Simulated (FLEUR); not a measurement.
# TiS2 (P-3m1) in FLEUR: notebook

Runs on TiS2. Level: PBEsol. Tasks: equation of state.

All numbers are computed with FLEUR MaX-R8.1 (later development tree); they aren't measurements. Logs are shortened: lines on timing, memory, paths and dates and some standing lists are left out, and cuts for length are marked.

### Step 1. The crystal as given

It takes space group P-3m1 (No. 164, trigonal). The conventional cell has a = 3.412 Å, b = 3.412 Å, c = 5.695 Å, α = 90.00°, β = 90.00°, γ = 120.00°. Around Ti (site symmetry -3m) lie 6 S at 2.43 Å. S (site symmetry 3m) is surrounded by 3 Ti at 2.43 Å.

### Step 2. Equation of state, PBEsol, 17.99 Å³/atom (volume scaled by 0.94)

The input, inp.xml:

```xml
<?xml version="1.0" encoding="UTF-8" standalone="no"?>
<fleurInput fleurInputVersion="0.39">
   <comment>
      TiS2                                                                                                
   </comment>
   <calculationSetup>
      <cutoffs Kmax="5.08" Gmax="15.7" GmaxXC="15.7" numbands="0"/>
      <scfLoop itmax="60" minDistance="0.00001" maxIterBroyd="15" imix="Anderson" alpha="0.05" precondParam="0.0" spinf="2.0" sdNocoIR="T"/>
      <coreElectrons ctail="T" frcor="F" kcrel="0" coretail_lmax="0"/>
      <xcFunctional name="PBEs" relativisticCorrections="F"/>
      <magnetism jspins="1"/>
      <soc l_soc="F" theta="0.0" phi="0.0" spav="F"/>
      <expertModes spex="0" secvar="F"/>
      <geometryOptimization l_f="F" forcealpha="1.0" forcemix="BFGS" epsdisp="0.00001" epsforce="0.00001"/>
      <ldaU l_linMix="F" mixParam="0.05" spinf="1.0"/>
   </calculationSetup>
   <cell>
      <bzIntegration valenceElectrons="24.0" mode="hist" fermiSmearingEnergy="0.00183747">
         <kPointListSelection listName="default-1"/>
         <!-- k-points included here -->
         <xi:include xmlns:xi="http://www.w3.org/2001/XInclude" href="kpts.xml"> </xi:include>
      </bzIntegration>
      <!-- symmetry operations included here -->
      <xi:include xmlns:xi="http://www.w3.org/2001/XInclude" href="sym.xml"> </xi:include>
      <bulkLattice scale="0.9795861087">
         <bravaisMatrix>
            <row-1>    6.4477455371351997     0.0000000000000000     0.0000000000000000</row-1>
            <row-2>   -3.2238727685675999     5.5839114322731929     0.0000000000000000</row-2>
            <row-3>    0.0000000000000000     0.0000000000000000    10.7619902795970006</row-3>
         </bravaisMatrix>
      </bulkLattice>
   </cell>
   <atomSpecies>
      <species name="Titanium (Ti)" element="Ti" atomicNumber="22">
         <mtSphere radius="2.19" gridPoints="747" logIncrement="0.016"/>
         <atomicCutoffs lmax="9" lnonsphr="9"/>
         <electronConfig flipSpins="F">
            <coreConfig>(1s1/2) (2s1/2) (2p1/2) (2p3/2)</coreConfig>
            <valenceConfig>(3s1/2) (3p1/2) (3p3/2) (4s1/2) (3d3/2) (3d5/2)</valenceConfig>
            <stateOccupation state="(3d3/2)" spinUp="0.400000" spinDown="0.400000"/>
            <stateOccupation state="(3d5/2)" spinUp="0.600000" spinDown="0.600000"/>
         </electronConfig>
         <energyParameters s="4" p="4" d="3" f="4"/>
         <lo type="SCLO" l="0" n="3" eDeriv="0"/>
         <lo type="SCLO" l="1" n="3" eDeriv="0"/>
         <lo type="SCLO" l="1" n="3" eDeriv="1"/>
         <lo type="SCLO" l="2" n="3" eDeriv="2"/>
         <lo type="SCLO" l="3" n="4" eDeriv="2"/>
      </species>
      <species name="Sulfur (S)" element="S" atomicNumber="16">
         <mtSphere radius="1.93" gridPoints="659" logIncrement="0.018"/>
         <atomicCutoffs lmax="8" lnonsphr="8"/>
         <electronConfig flipSpins="F">
            <coreConfig>(1s1/2) (2s1/2) (2p1/2) (2p3/2)</coreConfig>
            <valenceConfig>(3s1/2) (3p1/2) (3p3/2)</valenceConfig>
            <stateOccupation state="(3p1/2)" spinUp="0.666667" spinDown="0.666667"/>
            <stateOccupation state="(3p3/2)" spinUp="1.333333" spinDown="1.333333"/>
         </electronConfig>
         <energyParameters s="3" p="3" d="3" f="4"/>
         <lo type="SCLO" l="0" n="3" eDeriv="2"/>
         <lo type="SCLO" l="1" n="3" eDeriv="2"/>
         <lo type="SCLO" l="2" n="3" eDeriv="2"/>
         <lo type="SCLO" l="3" n="4" eDeriv="2"/>
      </species>
   </atomSpecies>
   <atomGroups>
      <atomGroup species="Titanium (Ti)">
         <relPos label="                   1">.0000000000 .0000000000 .0000000000</relPos>
         <force calculate="T" relaxXYZ="TTT"/>
      </atomGroup>
      <atomGroup species="Sulfur (S)">
         <relPos label="                   2">-1.000/3.000 1.000/3.000 -1.000/4.000</relPos>
         <relPos label="                   3">1.000/3.000 -1.000/3.000 1.000/4.000</relPos>
         <force calculate="T" relaxXYZ="TTT"/>
      </atomGroup>
   </atomGroups>
   <output dos="F" band="F" slice="F">
      <checks vchk="F" cdinf="F"/>
      <bandDOS minEnergy="-.5*Htr" maxEnergy="0.5*Htr" sigma="0.015" storeEVData="T"/>
      <vacuumDOS vacdos="F" integ="F" star="F" nstars="0" locx1="0.0" locy1="0.0" locx2="0.0" locy2="0.0" nstm="0" tworkf="0.0"/>
      <unfoldingBand unfoldBand="F" supercellX="1" supercellY="1" supercellZ="1"/>
      <plotting iplot="0" polar="F">
         <plot TwoD="T" vec1="  1.0  0.0  0.0" vec2="  0.0  1.0  0.0" vec3="  0.0  0.0  1.0" zero="  0.0  0.0  0.0" file="plot"/>
      </plotting>
      <chargeDensitySlicing numkpt="0" minEigenval="0.0" maxEigenval="0.0" nnne="0" pallst="F"/>
      <specialOutput eonly="F"/>
      <moessbauerParams electricFieldGradient="T" isomerShift="T" coreHyperfine="T" valenceHyperfine="T"/>
      <magneticCircularDichroism mcd="F" energyLo="-10.0" energyUp="0.0"/>
   </output>
  <!-- We include the file relax.xml here to enable relaxations (see documentation) -->
  <xi:include xmlns:xi="http://www.w3.org/2001/XInclude" href="relax.xml"> <xi:fallback/> </xi:include>
</fleurInput>
```

Potentials or basis: all-electron, FLAPW.

Started as:

```sh
$ inpgen -f crystal.txt -profile fastHighL
$ # inp.xml edited to the form shown
$ mpirun -n 4 fleur_MPI -pe_per_kpt 1
```

The program printed:

```text
Welcome to FLEUR        (www.flapw.de)
      MaX-Release 8.1          (www.max-centre.eu)

 ========== k-point set info ==========
 Selected k-point list: default-1
 k-point list type: mesh
 9 x 9 x 5
 Number of k points: 50

 ------------Calculation Setup---------------------------
 Using exactly            1  PE per kpt
 Using exactly            1  PE per kpt
 Using exactly            1  PE per kpt
 Number of MPI-tasks      :            4
 Number of PE/node        :            4
 Number of OMP-threads    :            1
 Using exactly            1  PE per kpt
 k-points in parallel     :            4
 pe's per k-point         :            1
 No of k-point loops      :           12
 Info/Warning             : your k-point parallelism is not fully load-balanced
 Eigenvalue solver        :       lapack
 Number of basis functions:          923
 Approximate size of matrices (H+S) per k-point:         0.013 GB
 --------------------------------------------------------
 Iteration:     1   Distance:      11.10815436 me/bohr^3
 Iteration:     2   Distance:       9.74529978 me/bohr^3
 Iteration:     3   Distance:       5.06072435 me/bohr^3
 Iteration:     4   Distance:       8.31266133 me/bohr^3
 Iteration:     5   Distance:       6.24670252 me/bohr^3
 Iteration:     6   Distance:       0.99269187 me/bohr^3
 Iteration:     7   Distance:       0.44667375 me/bohr^3
 Iteration:     8   Distance:       0.21046069 me/bohr^3
 Iteration:     9   Distance:       0.05216372 me/bohr^3
 Iteration:    10   Distance:       0.01397295 me/bohr^3
 Iteration:    11   Distance:       0.01890493 me/bohr^3
 Iteration:    12   Distance:       0.00106854 me/bohr^3
 Iteration:    13   Distance:       0.00195334 me/bohr^3
 Iteration:    14   Distance:       0.00018629 me/bohr^3
 Iteration:    15   Distance:       0.00019801 me/bohr^3
 Iteration:    16   Distance:       0.00015361 me/bohr^3
 Iteration:    17   Distance:       0.00008201 me/bohr^3
 Iteration:    18   Distance:       0.00003675 me/bohr^3
 Iteration:    19   Distance:       0.00000969 me/bohr^3

 ********************************************************************
 Run finished successfully
 Stop message:
   all done
 ********************************************************************
```

Wall time 92 s (4 MPI ranks of Arm Neoverse V1, shared host).

What came out:

- Free energy: -44902.9844 eV
- Band gap on the k mesh: none (metal or under the smearing width)
- Valence electrons inside the program's atomic spheres: Ti 9.95; S 3.68 (radii Ti 2.19, S 1.93 bohr)

### Step 3. Equation of state, PBEsol, 18.37 Å³/atom (volume scaled by 0.96)

Edit inp.xml of step 2 so:

```diff
@@ -24,3 +24,3 @@
       <xi:include xmlns:xi="http://www.w3.org/2001/XInclude" href="sym.xml"> </xi:include>
-      <bulkLattice scale="0.9795861087">
+      <bulkLattice scale="0.9864848297">
          <bravaisMatrix>
```

Potentials or basis: all-electron, FLAPW.

Started as:

```sh
$ inpgen -f crystal.txt -profile fastHighL
$ # inp.xml edited to the form shown
$ mpirun -n 4 fleur_MPI -pe_per_kpt 1
```

It took 1.7 min on 4 MPI ranks of Arm Neoverse V1, shared host.

It converged, with:

* Free energy: -44902.9955 eV
* Band gap on the k mesh: none (metal or under the smearing width)
* Valence electrons inside the program's atomic spheres: Ti 9.92; S 3.67 (radii Ti 2.19, S 1.93 bohr)

### Step 4. Equation of state, PBEsol, 18.76 Å³/atom (volume scaled by 0.98)

Edit inp.xml of step 3 so:

```diff
@@ -24,3 +24,3 @@
       <xi:include xmlns:xi="http://www.w3.org/2001/XInclude" href="sym.xml"> </xi:include>
-      <bulkLattice scale="0.9864848297">
+      <bulkLattice scale="0.9932883884">
          <bravaisMatrix>
```

Started as:

```sh
$ inpgen -f crystal.txt -profile fastHighL
$ # inp.xml edited to the form shown
$ mpirun -n 4 fleur_MPI -pe_per_kpt 1
```

It took 1.7 min on 4 MPI ranks of Arm Neoverse V1, shared host.

Results (log left out):

```
Free energy                                           : -44902.9908 eV
Band gap on the k mesh                                : none (metal or under the smearing width)
Valence electrons inside the program's atomic spheres : Ti 9.89; S 3.66 (radii Ti 2.19, S 1.93 bohr)
```

### Step 5. Equation of state, PBEsol, 19.14 Å³/atom

Edit inp.xml of step 4 so:

```diff
@@ -24,3 +24,3 @@
       <xi:include xmlns:xi="http://www.w3.org/2001/XInclude" href="sym.xml"> </xi:include>
-      <bulkLattice scale="0.9932883884">
+      <bulkLattice scale="1.0000000000">
          <bravaisMatrix>
```

Started as:

```sh
$ inpgen -f crystal.txt -profile fastHighL
$ # inp.xml edited to the form shown
$ mpirun -n 4 fleur_MPI -pe_per_kpt 1
```

It took 1.7 min on 4 MPI ranks of Arm Neoverse V1, shared host.

The run converged. Its results:

- Free energy: -44902.9719 eV
- Band gap on the k mesh: none (metal or under the smearing width)
- Valence electrons inside the program's atomic spheres: Ti 9.86; S 3.65 (radii Ti 2.19, S 1.93 bohr)

### Step 6. Equation of state, PBEsol, 19.52 Å³/atom (volume scaled by 1.02)

Edit inp.xml of step 5 so:

```diff
@@ -24,3 +24,3 @@
       <xi:include xmlns:xi="http://www.w3.org/2001/XInclude" href="sym.xml"> </xi:include>
-      <bulkLattice scale="1.0000000000">
+      <bulkLattice scale="1.0066227096">
          <bravaisMatrix>
```

Potentials or basis: all-electron, FLAPW.

Started as:

```sh
$ inpgen -f crystal.txt -profile fastHighL
$ # inp.xml edited to the form shown
$ mpirun -n 4 fleur_MPI -pe_per_kpt 1
```

Run time: 1.9 min. Hardware: 4 MPI ranks of Arm Neoverse V1, shared host.

It converged, with:

```
Free energy                                           : -44902.9401 eV
Band gap on the k mesh                                : none (metal or under the smearing width)
Valence electrons inside the program's atomic spheres : Ti 9.84; S 3.64 (radii Ti 2.19, S 1.93 bohr)
```

Caveat: this functional lacks dispersion, which binds the layers, so the pressure and a relaxed spacing across them are unreliable.

### Step 7. Equation of state, PBEsol, 19.90 Å³/atom (volume scaled by 1.04)

Edit inp.xml of step 6 so:

```diff
@@ -24,3 +24,3 @@
       <xi:include xmlns:xi="http://www.w3.org/2001/XInclude" href="sym.xml"> </xi:include>
-      <bulkLattice scale="1.0066227096">
+      <bulkLattice scale="1.0131594038">
          <bravaisMatrix>
```

Started as:

```sh
$ inpgen -f crystal.txt -profile fastHighL
$ # inp.xml edited to the form shown
$ mpirun -n 4 fleur_MPI -pe_per_kpt 1
```

Wall time 2.2 min (4 MPI ranks of Arm Neoverse V1, shared host).

Results (log left out):

* Free energy: -44902.8967 eV
* Band gap on the k mesh: none (metal or under the smearing width)
* Valence electrons inside the program's atomic spheres: Ti 9.81; S 3.63 (radii Ti 2.19, S 1.93 bohr)

Caveat: this functional lacks dispersion, which binds the layers, so the pressure and a relaxed spacing across them are unreliable.

### Step 8. Equation of state, PBEsol, 20.29 Å³/atom (volume scaled by 1.06)

Edit inp.xml of step 7 so:

```diff
@@ -24,3 +24,3 @@
       <xi:include xmlns:xi="http://www.w3.org/2001/XInclude" href="sym.xml"> </xi:include>
-      <bulkLattice scale="1.0131594038">
+      <bulkLattice scale="1.0196128224">
          <bravaisMatrix>
```

Started as:

```sh
$ inpgen -f crystal.txt -profile fastHighL
$ # inp.xml edited to the form shown
$ mpirun -n 4 fleur_MPI -pe_per_kpt 1
```

Wall time 2.3 min (4 MPI ranks of Arm Neoverse V1, shared host).

It converged, with:

| Item | Value |
| --- | --- |
| Free energy | -44902.8429 eV |
| Band gap on the k mesh | none (metal or under the smearing width) |
| Valence electrons inside the program's atomic spheres | Ti 9.79; S 3.63 (radii Ti 2.19, S 1.93 bohr) |

Caveat: this functional lacks dispersion, which binds the layers, so the pressure and a relaxed spacing across them are unreliable.

### Step 9. Equation of state, PBEsol

Potentials or basis: all-electron, FLAPW.

This step only gathers the single runs of the series.

Results:

| Item | Value |
| --- | --- |
| Equilibrium volume | 18.45 Å³/atom |
| Bulk modulus at fixed shape and positions | 104 GPa |
| Pressure derivative of the bulk modulus | 4.0 |

Energy against volume, from the lowest point:
```tsv
volume (Å³/atom)	energy (meV/atom)
17.991	3.72
18.374	0.00
18.756	1.56
19.139	7.87
19.522	18.47
19.905	32.93
20.287	50.87
```

Caveat: the cell was scaled at fixed shape and fractional positions, which overstates the stiffness of a crystal with free parameters, most of all of layers and chains.
